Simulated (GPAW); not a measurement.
# W (Im-3m) in GPAW: settings compared, part 2 of 2

GPAW 26.7.0. Earlier steps stand in the parts before.

## Step 4: Relaxation of cell and atoms, r2SCAN+D4

Contents of run.py:

```python
from ase import Atoms
from ase.calculators.mixing import SumCalculator
from ase.filters import FrechetCellFilter
from ase.io import write
from ase.optimize import BFGS
from dftd4.ase import DFTD4
from gpaw import GPAW, PW

atoms = Atoms(['W'],
              cell=[[-1.582345, 1.582345, 1.582345],
                    [1.582345, -1.582345, 1.582345],
                    [1.582345, 1.582345, -1.582345]],
              scaled_positions=[[0.0, 0.0, 0.0]],
              pbc=True)

calc = GPAW(mode=PW(600),
            xc='MGGA_X_R2SCAN+MGGA_C_R2SCAN',
            kpts={'size': (12, 12, 12), 'gamma': True},
            occupations={'name': 'fermi-dirac', 'width': 0.05},
            nbands=16,
            convergence={'density': 1e-05, 'forces': 0.0001},
            maxiter=150,
            txt='gpaw.txt')
atoms.calc = SumCalculator([calc, DFTD4(method='r2scan')])
opt = BFGS(FrechetCellFilter(atoms), trajectory='relax.traj', logfile='-')
done = opt.run(fmax=0.02, steps=60)
calc.write('gs.gpw')
write('result.traj', atoms)
print('Converged:', done)
print('Cell:', atoms.cell.cellpar().round(4))
print('Volume:', round(atoms.get_volume(), 4))
print(atoms.get_scaled_positions().round(5))
```

Potentials or basis: GPAW PAW data sets (gpaw-data 1.2.1), pw.

Run with:

```console
$ OMP_NUM_THREADS=1 python run.py
```

gpaw.txt:

```text
__  _  _
 | _ |_)|_||  |
 |__||  | ||/\| - 26.7.0

Input parameters:
  mode=PW(ecut=600.0),
  convergence={'density': 1e-05, 'forces': 0.0001},
  kpts=MonkhorstPack(size=(12, 12, 12), gamma=True),
  maxiter=150,
  nbands=16,
  occupations=Occupations(name='fermi-dirac', width=0.05),
  xc=XC(name='MGGA_X_R2SCAN+MGGA_C_R2SCAN')

Diagonalizing LCAO Hamiltonian
Converting LCAO to pw mode

       W

Atoms  # Å, Bohr magnetons
|   | symbol |        x |        y |        z |    initial magnetic moments |
|---|--------|----------|----------|----------|-----------------------------|
| 0 |      W | 0.000000 | 0.000000 | 0.000000 | ( 0.0000,  0.0000,  0.0000) |

Unit cell  # Å
| periodic |         x |         y |         z |  lengths |     angles |
|----------|-----------|-----------|-----------|----------|------------|
|      yes | -1.582345 |  1.582345 |  1.582345 | 2.740702 | 109.471221 |
|      yes |  1.582345 | -1.582345 |  1.582345 | 2.740702 | 109.471221 |
|      yes |  1.582345 |  1.582345 | -1.582345 | 2.740702 | 109.471221 |

Number of symmetries: 48
Symmetry operations  # r_c * U_cc + t_c -> r_c
|    | kind |            matrix            |
|----|------|------------------------------|
|  0 |  σ   |  1, 1, 1,  0, 0,-1,  0,-1, 0 |
|  1 |  C4  |  1, 1, 1,  0, 0,-1, -1, 0, 0 |
|  2 |  C2  |  1, 1, 1,  0,-1, 0,  0, 0,-1 |
|  3 |  S6  |  1, 1, 1,  0,-1, 0, -1, 0, 0 |
|  4 |  S6  |  1, 1, 1, -1, 0, 0,  0, 0,-1 |
|  5 |  C4  |  1, 1, 1, -1, 0, 0,  0,-1, 0 |
|  6 |  E   |  1, 0, 0,  0, 1, 0,  0, 0, 1 |
|  7 |  σ   |  1, 0, 0,  0, 1, 0, -1,-1,-1 |
|  8 |  σ   |  1, 0, 0,  0, 0, 1,  0, 1, 0 |
[... 204 lines left out ...]
Stress tensor  # eV/Ang^3
|         x |         y |         z |
|-----------|-----------|-----------|
| -0.017595 | -0.000000 |  0.000000 |
| -0.000000 | -0.017595 |  0.000000 |
|  0.000000 |  0.000000 | -0.017595 |

Forces  # eV/Ang
|        x |       y |        z |
|----------|---------|----------|
| -0.00000 | 0.00000 | -0.00000 |  # W    0

Interpolating wave functions to new cell

       W

Atoms  # Å, Bohr magnetons
|   | symbol |        x |        y |        z |    initial magnetic moments |
|---|--------|----------|----------|----------|-----------------------------|
| 0 |      W | 0.000000 | 0.000000 | 0.000000 | ( 0.0000,  0.0000,  0.0000) |

Unit cell  # Å
| periodic |         x |         y |         z |  lengths |     angles |
|----------|-----------|-----------|-----------|----------|------------|
|      yes | -1.584509 |  1.584509 |  1.584509 | 2.744451 | 109.471221 |
|      yes |  1.584509 | -1.584509 |  1.584509 | 2.744451 | 109.471221 |
|      yes |  1.584509 |  1.584509 | -1.584509 | 2.744451 | 109.471221 |

Number of symmetries: 48
Symmetry operations  # r_c * U_cc + t_c -> r_c
|    | kind |            matrix            |
|----|------|------------------------------|
|  0 |  σ   |  1, 1, 1,  0, 0,-1,  0,-1, 0 |
|  1 |  C4  |  1, 1, 1,  0, 0,-1, -1, 0, 0 |
|  2 |  C2  |  1, 1, 1,  0,-1, 0,  0, 0,-1 |
|  3 |  S6  |  1, 1, 1,  0,-1, 0, -1, 0, 0 |
|  4 |  S6  |  1, 1, 1, -1, 0, 0,  0, 0,-1 |
|  5 |  C4  |  1, 1, 1, -1, 0, 0,  0,-1, 0 |
|  6 |  E   |  1, 0, 0,  0, 1, 0,  0, 0, 1 |
|  7 |  σ   |  1, 0, 0,  0, 1, 0, -1,-1,-1 |
|  8 |  σ   |  1, 0, 0,  0, 0, 1,  0, 1, 0 |
[... 204 lines left out ...]
Stress tensor  # eV/Ang^3
|         x |         y |         z |
|-----------|-----------|-----------|
| -0.009425 | -0.000000 |  0.000000 |
| -0.000000 | -0.009425 | -0.000000 |
|  0.000000 | -0.000000 | -0.009425 |

Forces  # eV/Ang
|       x |        y |       z |
|---------|----------|---------|
| 0.00000 | -0.00000 | 0.00000 |  # W    0

Interpolating wave functions to new cell

       W

Atoms  # Å, Bohr magnetons
|   | symbol |        x |        y |         z |    initial magnetic moments |
|---|--------|----------|----------|-----------|-----------------------------|
| 0 |      W | 0.000000 | 0.000000 | -0.000000 | ( 0.0000,  0.0000,  0.0000) |

Unit cell  # Å
| periodic |         x |         y |         z |  lengths |     angles |
|----------|-----------|-----------|-----------|----------|------------|
|      yes | -1.583958 |  1.583958 |  1.583958 | 2.743495 | 109.471221 |
|      yes |  1.583958 | -1.583958 |  1.583958 | 2.743495 | 109.471221 |
|      yes |  1.583958 |  1.583958 | -1.583958 | 2.743495 | 109.471221 |

Number of symmetries: 48
Symmetry operations  # r_c * U_cc + t_c -> r_c
|    | kind |            matrix            |
|----|------|------------------------------|
|  0 |  σ   |  1, 1, 1,  0, 0,-1,  0,-1, 0 |
|  1 |  C4  |  1, 1, 1,  0, 0,-1, -1, 0, 0 |
|  2 |  C2  |  1, 1, 1,  0,-1, 0,  0, 0,-1 |
|  3 |  S6  |  1, 1, 1,  0,-1, 0, -1, 0, 0 |
|  4 |  S6  |  1, 1, 1, -1, 0, 0,  0, 0,-1 |
|  5 |  C4  |  1, 1, 1, -1, 0, 0,  0,-1, 0 |
|  6 |  E   |  1, 0, 0,  0, 1, 0,  0, 0, 1 |
|  7 |  σ   |  1, 0, 0,  0, 1, 0, -1,-1,-1 |
|  8 |  σ   |  1, 0, 0,  0, 0, 1,  0, 1, 0 |
[... 208 lines left out ...]
Stress tensor  # eV/Ang^3
|         x |         y |         z |
|-----------|-----------|-----------|
| -0.011482 |  0.000000 | -0.000000 |
|  0.000000 | -0.011482 |  0.000000 |
| -0.000000 |  0.000000 | -0.011482 |

Forces  # eV/Ang
|        x |       y |        z |
|----------|---------|----------|
| -0.00000 | 0.00000 | -0.00000 |  # W    0

# Writing to gs.gpw (mode='')
```

What came out:

| Quantity | Value |
| --- | --- |
| Free energy | -25.5687 eV |
| Relaxed volume | 15.90 Å³/atom |
| Relaxed cell | a = 2.743 Å, b = 2.743 Å, c = 2.743 Å, α = 109.47°, β = 109.47°, γ = 109.47° |
| Space group after relaxing (to 0.05 Å) | Im-3m (No. 229) |
| Energy gained by relaxing | 0.2 meV/atom |
| Ionic steps | 3 |
| Pressure after relaxing | 0.0 GPa |
| Band gap on the k mesh | none (metal or under the smearing width) |
| Dispersion energy per atom | -0.219 eV |

The path:
```
step  energy change (eV)  largest force (eV/Å)  pressure (GPa)  volume (Å³)
   1              0.0000                0.0000            0.97        15.85
   2             -0.0002                0.0000           -0.33        15.91
   3             -0.0002                0.0000            0.00        15.90
```

Final structure:
```yaml
crystal:
  lattice:
    - [-1.58396, 1.58396, 1.58396]
    - [1.58396, -1.58396, 1.58396]
    - [1.58396, 1.58396, -1.58396]
  atoms:
    - { symbol: W, position: [0.00000, 0.00000, 0.00000] }
```

Levels at points of the mesh, in eV from the Fermi level:
| k point | band 4 | band 5 | band 6 | band 7 | band 8 | band 9 | band 10 | band 11 |
| --- | --- | --- | --- | --- | --- | --- | --- | --- |
| (0.00, 0.00, 0.00) | -38.92 | -9.90 | -1.16 | -1.16 | -1.16 | 2.69 | 2.69 | 15.72 |
| (0.50, 0.50, 0.00) | -38.93 | -6.36 | -3.60 | 0.68 | 2.52 | 3.56 | 6.43 | 11.76 |
| (0.50, 0.50, 0.50) | -39.86 | -5.82 | -5.82 | 5.43 | 5.43 | 5.43 | 8.69 | 8.69 |

Caveat: the real-space grid changes only in steps as the cell moves; the PAW data sets were made with another functional, which shifts forces and pressure a little; pairwise dispersion overbinds metals, which lowers pressure and volume.

## Step 5: Overview

| level | gap on the mesh (eV) | pressure (GPa) | relaxed volume (Å³/atom) |
| --- | --- | --- | --- |
| r2SCAN | none | 0.0 | 15.99 |
| r2SCAN+D3(BJ) | none | 0.2 | 15.82 |
| r2SCAN+D4 | none | 0.0 | 15.90 |

Alike in all rows: task relaxation of cell and atoms; potentials or basis GPAW PAW data sets (gpaw-data 1.2.1), pw; no spin polarisation; cell relaxed; k mesh 12 × 12 × 12; cutoff (eV) 600; smearing fermi-dirac 0.05 eV.

Caveats: the real-space grid changes only in steps as the cell moves; the PAW data sets were made with another functional, which shifts forces and pressure a little; pairwise dispersion overbinds metals, which lowers pressure and volume (some runs).

Absolute energies hang on the potentials; compare differences alone.
